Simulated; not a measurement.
AgI: do energies and stresses tell the same story?

Computed with an electronic-structure code, DFT PBE+D3(BJ), scalar-relativistic, plane waves, PAW.

Settings: cutoff 420 eV, Γ-centred mesh 6×6×6 on the computed 4-atom cell, Gaussian smearing of 0.02 eV; no spin polarisation.

Relaxed cell: P4/nmm, a = 4.391 Å, b = 4.391 Å, c = 6.240 Å, α = 90.00°, β = 90.00°, γ = 90.00°, 4 atoms in the primitive cell. This form isn't the usual stable structure of the compound.

Energies at zero smearing and pressures from the stress tensor, at volumes with shape and atoms relaxed:
```csv
V (Å³/atom),E − E(first) (meV/atom),P (GPa)
26.468,0.00,3.879
27.370,-17.82,2.507
28.273,-28.95,1.471
29.175,-34.73,0.654
30.077,-36.51,0.014
30.980,-35.15,-0.488
31.882,-31.59,-0.796
33.085,-24.47,-1.069
```

Question: Check P = −dE/dV between neighbouring volumes, and get the bulk modulus from the pressures alone.

Answer: With 1 eV/Å³ = 160.2 GPa:
```json
{"middle V (Å³/atom)": "26.919", "−ΔE/ΔV (GPa)": "3.165", "mean P (GPa)": "3.193"}
{"middle V (Å³/atom)": "27.821", "−ΔE/ΔV (GPa)": "1.975", "mean P (GPa)": "1.989"}
{"middle V (Å³/atom)": "28.724", "−ΔE/ΔV (GPa)": "1.027", "mean P (GPa)": "1.063"}
{"middle V (Å³/atom)": "29.626", "−ΔE/ΔV (GPa)": "0.316", "mean P (GPa)": "0.334"}
{"middle V (Å³/atom)": "30.528", "−ΔE/ΔV (GPa)": "-0.242", "mean P (GPa)": "-0.237"}
{"middle V (Å³/atom)": "31.431", "−ΔE/ΔV (GPa)": "-0.632", "mean P (GPa)": "-0.642"}
{"middle V (Å³/atom)": "32.483", "−ΔE/ΔV (GPa)": "-0.948", "mean P (GPa)": "-0.933"}
```

The two differ by 0.035 GPa at most. The mean of two end pressures misses the average over a step by about ΔV² P″/12, up to 0.027 GPa here; with that taken off 0.018 GPa remains. Around V = 30.077 Å³/atom, the two neighbours give B = −V ΔP/ΔV = 30.077 × 1.142 / 1.805 = 19.0 GPa, against B0 = 17.8 GPa from the Birch–Murnaghan fit of the energies.

Cost: 9 runs of about 6.4 core-minutes in all, on Intel Xeon 6975P-C (Granite Rapids) (shared hosts).